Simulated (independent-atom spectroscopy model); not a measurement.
Calculated thin-foil intensities (RBEB ionisation, xraylib yields and rates) for an ideal detector. Only a fixed set of main lines is modelled (Kα, Kβ; from Sc Lℓ, Lη, Lα, Lβ1-4,6,15, Lγ1-3; from Gd Mα and Mβ, which are rough), and Siegbahn partners within 80 eV are merged at their weighted mean. Lines under 0.5 % are left out. Conditions: 60 keV beam, spectrum up to 40 keV.

Question: Every element of the compound shows at least one peak. Which elements are present, and in what ratio?

```
energy (keV)  relative intensity
       0.500                 8.2
       0.510                 2.4
       0.525               100.0
       0.572                51.4
       0.581                16.1
       0.652                 3.6
       1.041                66.6
       5.412                80.2
       5.947                10.3
```

In this model the signal per atom, relative to the largest, is 1.00 for the peak at 5.412, 0.624 for the peak at 0.525, 0.831 for the peak at 1.041.

Answer: NaCrO₂. Assignments: 0.500 Cr Lℓ, 0.510 Cr Lη, 0.525 O Kα1,2, 0.572 Cr Lα1,2, 0.581 Cr Lβ1, 0.652 Cr Lβ3,4, 1.041 Na Kα1,2, 5.412 Cr Kα1,2, 5.947 Cr Kβ1,3. Intensity over signal per atom gives Cr 80.2/1.00 ≈ 80, O 100.0/0.624 ≈ 160, Na 66.6/0.831 ≈ 80, in the ratio 1 : 2 : 1.
